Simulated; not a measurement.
Trial inputs on GeSe

All trials start from this input:

```yaml
crystal:
  lattice:
    - [0.0, 2.8084536552, 2.8084536552]
    - [2.8084536552, 0.0, 2.8084536552]
    - [2.8084536552, 2.8084536552, 0.0]
  atoms:
    - { symbol: Ge, position: [0.0, 0.0, 0.0] }
    - { symbol: Se, position: [0.5, 0.5, 0.5] }
basis:
  ecutwfc: 420
kpoints:
  mp_grid: { grid: [8, 8, 8] }
hamiltonian:
  xc: pbe
scf:
  occupations: { method: gaussian, width: 0.1 }
output:
  forces: true
  stress: true
  eigenvalues: true
```

Command:

```bash
dft run input.yaml --threads 1 --pin off --max-ram 1331MiB --backend cpu --events-out ev --progress --plain --runs-dir out
```

The run converges in 6 SCF iterations on 29 irreducible k-points: pressure 1.47 GPa, gap on the sampled k-points 0.14 eV. It ran for 2.5 s on 1 thread of Arm Neoverse N1 (shared host), peak memory 0.32 GiB.

The inputs are trials, many of them unsound on purpose. Their numbers show the effect of the settings and aren't properties of the material. Each trial's input is given as a difference from the reference's; energies are extrapolated to zero smearing where there is one, and pressure is positive in compression. Charged cells sit in a uniform background, and their pressures hang on that convention.

Trial 1:

```diff
-basis:
-  ecutwfc: 420
+basis: {}
 hamiltonian:
+  pseudopotentials: { kind: nc }
 scf:
+  algorithm: density_mixing
+  max_iter: 94
```

The run converges in 7 SCF iterations on 29 irreducible k-points: at 1170 eV, the cutoff that these potentials take when none is typed, pressure 1.43 GPa, gap on the sampled k-points 0.14 eV. It took 8.7 s.

Trial 2:

```diff
 scf:
-  occupations: { method: gaussian, width: 0.1 }
+  occupations: { method: gaussian }
 output:
-  stress: true
+  stress: false
```

The run converges in 6 SCF iterations on 29 irreducible k-points: the reference's energy to 0.01 meV per atom, gap on the sampled k-points 0.14 eV. It took 2.2 s.

Trial 3:

```diff
 crystal:
   atoms:
-    - { symbol: Ge, position: [0.0, 0.0, 0.0] }
+    - { symbol: Ge, position: [0.0, 0.0, 0.0], spin: 0.5 }
 hamiltonian:
+  pseudopotentials: { kind: paw, accuracy: perfect }
 scf:
+  lower_state_search: "off"
+  max_iter: 55
 output:
+  populations: true
+magnetization:
+  spin_polarized: true
+  magnetic_field: 100
```

The program refuses the input:

```text
Error: YAML parse error: error: line 15 column 44: unknown variant `perfect`, expected one of standard, stringent, lanthanide_3plus
```

Next try, with these keys changed back:

```diff
 hamiltonian:
-  pseudopotentials: { kind: paw, accuracy: perfect }
```

The run converges in 18 SCF iterations on 29 irreducible k-points: pressure 1.47 GPa, gap on the sampled k-points 0.12 eV, cell moment 0.00 μB (in the typed magnetic field). It took 12 s. It warns that the starting moments were lost.

Trial 4:

```diff
 basis:
-  ecutwfc: 420
+  ecutwfc: 560
```

The run converges in 6 SCF iterations on 29 irreducible k-points: energy 0.82 meV per atom below the reference, pressure 1.47 GPa, gap on the sampled k-points 0.14 eV. It took 3.9 s.

Trial 5:

```diff
+total_charge: -2
 hamiltonian:
-  xc: pbe
+  xc: revpbe
 scf:
+  mixing: { algorithm: anderson, beta: 0.16 }
+  initial_density: { chi_scale: 0, normalization: atom }
+  max_iter: 63
```

The run converges in 16 SCF iterations on 29 irreducible k-points: pressure 9.06 GPa (with the neutralising background of the charged cell), no gap. It took 5.3 s.

Trial 6:

```diff
 basis:
-  ecutwfc: 420
+  ecutwfc: 30
 kpoints:
-  mp_grid: { grid: [8, 8, 8] }
+  mp_grid: { grid: [4, 4, 4] }
 hamiltonian:
-  xc: pbe
+  xc: r2scan
 scf:
+  mixing: { beta: 0.13, preconditioner: kerker_dos, globalisation: backtrack }
+  initial_density: { chi_scale: 0, normalization: atom }
+  max_iter: 71
```

The program refuses the input:

```text
Error: inconsistent input (basis.ecutwfc, kpoints): the smallest per-k basis holds n_pw = 14 plane waves (k-point 2, counted from 0 among those solved) but the deck needs at least 16 band(s) per channel, and no run solves more bands than the smallest per-k basis has plane waves …
```

Next try, with these keys changed back:

```diff
 basis:
-  ecutwfc: 30
+  ecutwfc: 500
```

The run converges in 19 SCF iterations on 8 irreducible k-points: pressure -0.36 GPa. It took 6.4 s.

Trial 7:

```diff
 crystal:
   atoms:
-    - { symbol: Se, position: [0.5, 0.5, 0.5] }
+    - { symbol: Se, position: [0.5, 0.5, 0.5], spin: -0.5 }
 hamiltonian:
-  xc: pbe
+  xc: lda
 scf:
-  occupations: { method: gaussian, width: 0.1 }
+  occupations: { method: tetrahedron }
+  lower_state_search: "off"
+  n_extra_bands: 0
+  max_iter: 91
 output:
+  populations: true
+magnetization:
+  spin_polarized: true
+  initial_magnetization: 1.0
+  spin_locking: { lock_magnetization: hard }
```

The program refuses the input:

```text
Error: inconsistent input (scf.n_extra_bands, scf.occupations.method, magnetization.spin_locking.lock_magnetization): n_bands = 16 leaves no empty band above the 16 bands that the fuller spin channel occupies (lock_magnetization: hard holds 15.5 of the deck's 30 electrons in it) …
```

Next try, with these keys changed back:

```diff
 scf:
-  n_extra_bands: 0
```

The run converges in 9 SCF iterations on 29 irreducible k-points: pressure -3.69 GPa, no gap, cell moment 1.00 μB. It took 6 s. It warns that the printed bands weren't solved further after the SCF; that the starting moments were lost; that the state wasn't tested for a lower one; that the SCF threshold is loose for the stress; that forces and stress under tetrahedra may miss the energy's slope.

Trial 8:

```diff
 kpoints:
-  mp_grid: { grid: [8, 8, 8] }
+  mp_grid: { grid: [2, 2, 2] }
 scf:
+  convergence: { dr2_threshold: "1e-8 eV" }
+magnetization:
+  spin_polarized: true
```

The run converges in 11 SCF iterations on 3 irreducible k-points: energy 1.04 eV per atom above the reference, pressure 10.62 GPa, no gap, cell moment 1.00 μB. It took 1.7 s. It warns that no starting moments were given; that the SCF threshold is loose for the stress.

Trial 9:

```diff
 crystal:
   lattice:
-    - [0.0, 2.8084536552, 2.8084536552]
-    - [2.8084536552, 0.0, 2.8084536552]
-    - [2.8084536552, 2.8084536552, 0.0]
+    - [-0.1524940663, 2.6878075337, 2.9558751574]
+    - [2.8458817212, -0.1264998115, 2.9298809026]
+    - [2.6761952181, 2.4921267758, 0.0431866916]
 basis:
+  xc_grid: fine
 kpoints:
-  mp_grid: { grid: [8, 8, 8] }
+  mp_grid: { grid: [4, 4, 4] }
 scf:
+  mixing: { algorithm: anderson, preconditioner: none }
+  initial_density: { chi_scale: 0, normalization: atom }
+  self_checks: high
+  max_iter: 51
```

The program refuses the input:

```text
Error: YAML parse error: error: line 11 column 12: basis.xc_grid: `fine` is not a whole number from 1 to 63 (the points along each axis for each point of the dense box); leave the key out and the level goes by the root key accuracy, what the run computes, its functional and its kind of files
```

Next try, with these keys changed back:

```diff
 basis:
-  xc_grid: fine
```

The run converges in 7 SCF iterations on 36 irreducible k-points: energy 70.5 meV per atom above the reference, pressure 2.05 GPa, no gap. It took 4 s.

Trial 10:

```diff
 scf:
-  occupations: { method: gaussian, width: 0.1 }
+  occupations: { method: tetrahedron }
+accuracy: low
```

The run converges in 7 SCF iterations on 29 irreducible k-points: energy 0.04 meV per atom below the reference, pressure 1.44 GPa, gap on the sampled k-points 0.14 eV. It took 2.9 s. It warns that the printed bands weren't solved further after the SCF; that forces and stress under tetrahedra may miss the energy's slope.